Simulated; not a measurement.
The cell is COD entry 4343329, as deposited and not checked against the literature; nothing was relaxed.

AlBW: DFT, PBE, PAW with the program's default frozen-core files, scalar-relativistic.

```yaml
crystal:
  lattice:
    - [1.6008, -6.95295, 0.0]
    - [1.6008, 6.95295, 0.0]
    - [0.0, 0.0, 3.102]
  atoms:
    - { symbol: Al, position: [0.69942, 0.30058, 0.25] }
    - { symbol: Al, position: [0.30058, 0.69942, 0.75] }
    - { symbol: B, position: [0.5355, 0.4645, 0.25] }
    - { symbol: B, position: [0.4645, 0.5355, 0.75] }
    - { symbol: W, position: [0.08998, 0.91002, 0.75] }
    - { symbol: W, position: [0.91002, 0.08998, 0.25] }
kpoints:
  mp_grid: { grid: [10, 10, 10] }
  band_path:
    path:
      - [0.0, 0.0, 0.0]
      - [-0.5, 0.5, 0.0]
      - [-0.2632518328, 0.7367481672, 0.0]
      - [0.2632518328, 0.2632518328, 0.0]
      - [0.0, 0.0, 0.0]
      - [0.0, 0.0, 0.5]
      - [0.2632518328, 0.2632518328, 0.5]
      - [-0.2632518328, 0.7367481672, 0.5]
      - [-0.5, 0.5, 0.5]
    npoints: 8
scf:
  occupations: { method: fermi_dirac, width: 0.03 }
hamiltonian:
  xc: pbe
  pseudopotentials: { kind: paw }
output:
  forces: true
  stress: true
  eigenvalues: true
  efg: { contact_densities: true }
  populations: true
  bader: true
  dos: { projected: true, de: 0.2, e_range: [-14, 8] }
```

Output:

```
basis.fft_grid_basis auto: the FFT boxes are laid along the combinations [[1, 1, 0], [0, 1, 0], [0, 0, 1]] of the cell's own vectors, 3.202, 7.135 and 3.102 Å long. The dense box has 24×48×24 points. Along the cell's own vectors, as sized, it would have 48×48×24, 2.00 times as many. Of the 8 symmetry operations that the crystal satisfies within crystal.symmetry.tolerance (time reversal apart; of a slab, those that keep its plane) the dense box along the cell's own vectors carries 8, and the one as laid loses 4 of those. basis.fft_grid_basis: typed keeps the cell's own vectors: state it where this run's energies or levels are differenced outside the engine with another run's, or held beside a run that keeps those vectors.
W: output.efg is read without spin–orbit coupling, which moves field gradients at and beside such atoms by some per cent and up to a factor of two; PAW files take it under magnetization.noncollinear and magnetization.spin_orbit
Engine: dft
Pseudopotentials: kind: paw
Pseudopotential: Al, paw, valence charge 3, recommended cutoff 420 eV (normal)
Pseudopotential: B, paw, valence charge 3, recommended cutoff 420 eV (normal)
Pseudopotential: W, paw, valence charge 14, recommended cutoff 420 eV (normal)
Functional definition: PBE
  parameter kappa = 0.804
  parameter beta = 0.06672455060314922
  exchange = pbe_x(kappa = kappa, mu = beta*pi^2/3)
  correlation = pbe_c(beta = beta)
Crystal: 6 atoms, lattice volume = 69.052 Å³
Basis set: ecut = 420 eV, 1337 PW (Γ), FFT grids on a1+a2, a2, a3, exchange–correlation on 48×96×48 points (8 copies of the dense FFT grid, shifted against one another)
Bands: 26, of which v1, the nominal top of the filled ones, is band 20 counted from 1 (19 counted from 0)
Symmetry: 8 space group operations
Space group: Cmcm (ITA 63), of the structure as read, at distance tolerance 4.1e-5 Å
k-points: 186 of 1000
Non-local potential: Al, projectors of the file, l = 0: 2, l = 1: 2, l = 2: 1
Non-local potential: B, projectors of the file, l = 0: 2, l = 1: 2, l = 2: 1
Non-local potential: W, projectors of the file, l = 0: 3, l = 1: 2, l = 2: 2, l = 3: 1
PAW form: soft (Blöchl's): semilocal exchange-correlation on the pseudo side does not see the compensation charge
PAW one-centre angular grid: Al, 110 points (default); XC on 64 Gauss nodes
PAW one-centre angular grid: B, 110 points (default); XC on 64 Gauss nodes
PAW one-centre angular grid: W, 590 points (default); XC on 64 Gauss nodes
Initial density: superposition of atomic densities (neutral atoms: chi_scale 0, normalization atom), corrected by the library's trained network
Initial wavefunctions: pseudopotential atomic-orbital guess
Functional: x = pbe(κ = 0.804, μ = 0.2195149727645171), c = pbe(β = 0.06672455060314922)
SCF iter   1: F=—  HF=-22158.258052 eV  |F-HF|=—  |Δ(HF+E_count)|=         —  Δρ=2.44e-3  dr2=7.86e-3  ethr=1.77e-3  ⟨swp⟩=6.8  Hψ=24695  notcnv=0  defer=2
preconditioner: auto → Kerker (q_TF=auto, 2.491 Å⁻¹)  [metal: Δε(μ)=0.028 eV  Ē_g=7.632 eV  σ=0.030 eV  W_gap=0.22  n_scr=18 (ndim 8)  ℏωp=21.9 eV  f_vac=0.000  D(μ)=0.96/eV (n_scr^D=2)]
SCF iter   2: F=—  HF=-22158.257692 eV  |F-HF|=—  |Δ(HF+E_count)|=   3.60e-4  Δρ=1.47e-3  dr2=3.87e-3  ethr=1.97e-5  ⟨swp⟩=1.4  Hψ=6489  notcnv=0  defer=13
SCF iter   3: F=—  HF=-22158.257352 eV  |F-HF|=—  |Δ(HF+E_count)|=   3.40e-4  Δρ=2.86e-4  dr2=4.24e-5  ethr=9.68e-6  ⟨swp⟩=2.1  Hψ=5873  notcnv=0  defer=13
SCF iter   4: F=—  HF=-22158.257301 eV  |F-HF|=—  |Δ(HF+E_count)|=   5.12e-5  Δρ=6.15e-5  dr2=6.22e-6  ethr=1.06e-7  ⟨swp⟩=2.0  Hψ=6807  notcnv=0  defer=13
SCF iter   5: F=—  HF=-22158.257300 eV  |F-HF|=—  |Δ(HF+E_count)|=   9.67e-7  Δρ=1.72e-5  dr2=7.69e-7  ethr=1.56e-8  ⟨swp⟩=1.7  Hψ=5275  notcnv=0  defer=13
SCF iter   6: F=-22158.257300 eV  HF=-22158.257300 eV  |F-HF|=5.20e-8  |Δ(HF+E_count)|=   1.31e-7  Δρ=4.52e-6  dr2=5.75e-8  ethr=2.50e-10  ⟨swp⟩=8.4  Hψ=21731  notcnv=0
SCF 1 converged in 6 iterations: F = -22158.257300 eV  dr2 = 5.75e-8
  greatest PAW one-centre occupation: 0.999 electrons in one spin orbital (limit 2), on the W atom at site 5 (counted from 0), in its partial waves of l = 0
NSCF: frozen V_eff on 65 k-points
SCF converged after 6 iterations
Free energy (F): -22158.257300 eV
Harris-Foulkes:  -22158.257300 eV  (|F-HF|=5.20e-8)
Internal energy: -22158.254318 eV  (E = F + TS)
E sigma→0 (E₀):  -22158.255809 eV
Entropy (-TS):   -0.002982 eV (-0.497 meV/atom)
Fermi energy:    16.945144 eV
--- Per-component energies (eV) ---
  E_band       = -209.748434
  E_kinetic    = 1057.618234
  E_local      = -2419.382029  (includes V_loc(G=0)·N_el)
  E_nonlocal   = 43.781711
  E_hartree    = 996.159117
  E_xc         = -683.396753
  E_vxc        = -619.487250  (∫ρ·V_xc dr)
  E_paw        = -18218.337773  (= ΣΔE_a)
  E_vpaw       = -264.608948  (= ΣTr[D̂ρ^β])
  E_aug_tail   = -0.000118  (compensation charges beyond the density's cutoff)
  E_ewald      = -2934.696708
  E_smearing   = -0.002982  (= −TS)
  E_closure    = 0.000000  (closes the sum)
  Σ components = -22158.257300   (vs F -22158.257300, Δ=0.00e0)
--- Forces (eV/Å), atoms counted from 1 ---
  atom   1  Al    -0.00000000    -0.19527462    -0.00000000
  atom   2  Al     0.00000000     0.19527462     0.00000000
  atom   3  B     -0.00000000     0.27509988    -0.00000000
  atom   4  B      0.00000000    -0.27509988     0.00000000
  atom   5  W      0.00000000    -0.13499736     0.00000000
  atom   6  W     -0.00000000     0.13499736    -0.00000000
  max |Σ_I F_I| component: 5.55e-17 eV/Å
--- Stress (GPa, compression-positive) ---
        4.798197      -0.000000       0.000000
       -0.000000       4.896951       0.000000
        0.000000       0.000000       4.207180
  P = ⅓ Tr σ = 4.6341 GPa (46.341 kbar)
--- PAW observables at the nuclei: V_zz in 10²¹ V/m², potentials from the cell's mean, atoms counted from 1 ---
  atom   1  Al V_zz =    -0.966078   η = 0.7290   by run symmetry: allowed
            electrostatic potential = -1241.157932 V   contact ρ = 10083.663609 e/Å³
  atom   2  Al V_zz =    -0.966078   η = 0.7290   by run symmetry: allowed
            electrostatic potential = -1241.157932 V   contact ρ = 10083.663609 e/Å³
  atom   3  B  V_zz =    +0.291400   η = 0.9860   by run symmetry: allowed
            electrostatic potential = -335.184486 V   contact ρ = 485.953994 e/Å³
  atom   4  B  V_zz =    +0.291400   η = 0.9860   by run symmetry: allowed
            electrostatic potential = -335.184486 V   contact ρ = 485.953994 e/Å³
  atom   5  W  V_zz =    +7.426085   η = 0.4496   by run symmetry: allowed
            electrostatic potential = -14813.011157 V   contact ρ = 8821952.375525 e/Å³
  atom   6  W  V_zz =    +7.426085   η = 0.4496   by run symmetry: allowed
            electrostatic potential = -14813.011157 V   contact ρ = 8821952.375525 e/Å³
--- Band table (eV; the first three rows and the last of 186) ---
  k-point 0: bands = ["-57.3260", "-57.3008", "-21.7814", "-21.6492", "-21.5899", "-21.5643", "-21.4629", "-21.4259", "3.0708", "6.7347", "7.0968", "12.0412", "12.3019", "12.3459", "12.3953", "12.8067", "13.8579", "16.2962", "17.0100", "17.2835", "17.9618", "18.0703", "18.9360", "19.2773", "20.2092", "20.3310"]
  k-point 1: bands = ["-57.3242", "-57.3003", "-21.7755", "-21.6447", "-21.5998", "-21.5883", "-21.4891", "-21.4226", "3.2289", "6.9325", "7.2100", "11.2439", "12.1387", "12.3145", "12.8923", "13.2428", "13.8779", "15.8618", "16.6537", "17.0617", "17.2659", "17.7287", "19.3844", "19.8442", "20.1515", "20.9597"]
  k-point 2: bands = ["-57.3194", "-57.2990", "-21.7673", "-21.6824", "-21.6325", "-21.5844", "-21.5478", "-21.4257", "3.6851", "7.4934", "7.5482", "10.0179", "12.3323", "12.3677", "13.0486", "13.1997", "14.1655", "14.7942", "16.2387", "16.5904", "17.0825", "17.1404", "19.3145", "19.9108", "20.2176", "20.2596"]
  k-point 185: bands = ["-57.3012", "-57.3012", "-21.8675", "-21.8675", "-21.5874", "-21.5874", "-21.5180", "-21.5180", "6.3597", "6.3597", "9.2857", "9.2857", "11.8850", "11.8850", "12.5926", "12.5926", "13.0246", "13.0246", "16.6835", "16.6835", "17.1239", "17.1239", "19.1060", "19.1060", "20.1714", "20.1714"]
--- Löwdin populations: 6 sites ---
  site symbol       q [e]
     0     Al      2.9346
     1     Al      2.9346
     2      B      3.4613
     3      B      3.4613
     4      W     13.5000
     5      W     13.5000
  spilling = 0.005207 (of n_electrons = 40.000000)
--- Bader charges: 6 sites ---
  site symbol  charge [e]  shift [e]
     0     Al      1.3340     0.0008
     1     Al      1.3340     0.0008
     2      B     -0.9305     0.0001
     3      B     -0.9305     0.0001
     4      W     -0.4035     0.0007
     5      W     -0.4035     0.0007
  estimated error of the sums over rays = 8.6e-4 e
```

populations.tsv:

```
# site	symbol	l	j	q
# orbitals = lowdin
# n_electrons = 40.000000
# spilling = 0.005207
0	Al	0_3S	-	0.741126
0	Al	1_3P	-	2.193448
1	Al	0_3S	-	0.741126
1	Al	1_3P	-	2.193448
2	B	0_2S	-	0.780105
2	B	1_2P	-	2.681155
3	B	0_2S	-	0.780105
3	B	1_2P	-	2.681155
4	W	0_5S	-	1.923411
4	W	0_6S	-	0.415677
4	W	1_5P	-	5.982303
4	W	2_5D	-	5.178629
5	W	0_5S	-	1.923411
5	W	0_6S	-	0.415677
5	W	1_5P	-	5.982303
5	W	2_5D	-	5.178629
```

bader_charges.tsv:

```
# site	symbol	x_ang	y_ang	z_ang	partial_charge_e	electrons	volume_ang3	relative_density_drop	shared_charge_e	partial_wave_shift_e
# quadrature_error_electrons = 8.6e-4
0	Al	1.6008	-2.7731	0.7755	1.33396	11.66604	8.08	-	1.33396	0.00082
1	Al	1.6008	2.7731	2.3265	1.33399	11.66601	8.08	-	1.33399	0.00082
2	B	1.6008	-0.4937	0.7755	-0.93050	5.93050	8.55	-	-0.93050	0.00012
3	B	1.6008	0.4937	2.3265	-0.93050	5.93050	8.55	-	-0.93050	0.00012
4	W	1.6008	5.7017	2.3265	-0.40346	74.40346	17.90	-	-0.40346	0.00070
5	W	1.6008	-5.7017	0.7755	-0.40348	74.40348	17.90	-	-0.40348	0.00070
```

Time and hardware: the run behind this (6 atoms in its input) needed 52 s of wall time on 2 threads (processor not recorded). The program was a development build.
